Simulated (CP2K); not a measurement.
**CdO2 under changes of volume**

One of the cells (14.470 Å³/atom); the others are scaled copies at fixed shape and fractional positions:

```
Cd O
1.0
     3.47623    0.00000    0.00000
    -1.73811    3.01050    0.00000
     0.00000    0.00000    4.14808
Cd O
1 2
Cartesian
  0.0000 0.0000 0.0000
  0.0000 2.0070 1.0130
  1.7381 1.0035 3.1350
```

The cell comes from a database or a generator and needn't be the stable form of this composition.

* Program: CP2K 2026.2
* Functional: PBE
* Potentials or basis: POTENTIAL_UZH Cd GTH-PBE-q12, O GTH-PBE-q6; TZVP-MOLOPT-PBE-GTH basis
* Density cutoff: 8163 eV
* k mesh: 9 × 9 × 7
* Occupations: fermi-dirac, width 0.05 eV
* Spin: no spin polarisation

```csv
volume (Å³/atom),energy over the lowest point (meV/atom),pressure (GPa),largest force (eV/Å)
13.602,0.76,1.6,0.470
13.891,0.00,-0.5,0.312
14.181,2.87,-2.4,0.190
14.470,?,?,?
14.760,17.66,-5.4,0.027
15.049,28.87,-6.7,0.123
15.338,42.22,-7.8,0.213
```

What does the run at 14.470 Å³/atom give?

Energy over the lowest point 8.89 meV/atom; pressure -4.0 GPa; largest force 0.077 eV/Å.

Worked out: A Birch-Murnaghan fit of order 3 (a polynomial in V^(-2/3)) to the other rows has its minimum at 13.80 Å³/atom with B0 = V·E''(V) = 99 GPa and B' = 5.1 at fixed shape and positions, which overstates the stiffness. It gives 8.86 meV/atom at 14.470 Å³/atom, against the run's 8.89, and -dE/dV = -4.1 GPa, against -4.0.

Energies are extrapolated to zero smearing.

Caveats: the basis of atomic orbitals isn't converged, which shifts pressures, moduli and gaps.

Run times: 7 timed runs behind this (PBE single point; inputs of 3 atoms) needed 71 to 89 s of wall time each (median 76 s), on one thread of Arm Neoverse N1. Launch command: `OMP_NUM_THREADS=1 cp2k.psmp -i cdo2_eos.inp -o cdo2_eos.out`. The hosts were shared, so the times are rough.
